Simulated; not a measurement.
Input and command of a calculation (plane waves; scalar-relativistic PAW potentials unless the input names others):

```yaml
crystal:
  lattice:
    - [0.0, 2.9887688397, 3.0784319049]
    - [2.9887688397, 0.0, 3.0784319049]
    - [2.9887688397, 2.9887688397, 0.0]
  atoms:
    - { symbol: Sn, position: [0.0, 0.0, 0.0] }
    - { symbol: Se, position: [0.5, 0.5, 0.5] }
basis:
  ecutwfc: 420
kpoints:
  mp_grid: { grid: [10, 10, 10] }
hamiltonian:
  xc: pbe
  dispersion: d3bj
  hubbard: { sites: [{ species: Se, l: f, u_eff: 30.0 }] }
scf:
  occupations: { method: gaussian, width: 0.05 }
  max_iter: 60
output:
  forces: true
  eigenvalues: true
  stress: true
```

```bash
dft run input.yaml --threads 2 --pin off --max-ram 5120MiB --backend cpu --events-out ev --progress --plain --runs-dir out
```

Question: Will this input run?

Answer: The program refuses it, because of a U on a shell that isn't there (hamiltonian.hubbard: not typed → {"sites": [{"species": "Se", "l": "f", "u_eff": 30.0}]}). Without that key it is accepted.

Abridged log:
```
Error: inconsistent input (hamiltonian.hubbard.sites[].l, hamiltonian.hubbard.sites[].shell): the file of Se doesn't list 4f, and it can't be added: PBE doesn't bind the shell 4f of the free atom, whose level lies at +1.12 eV. Type an atom or ion with it (hamiltonian.pseudopotentials.projection_atoms), take another file or name another shell
```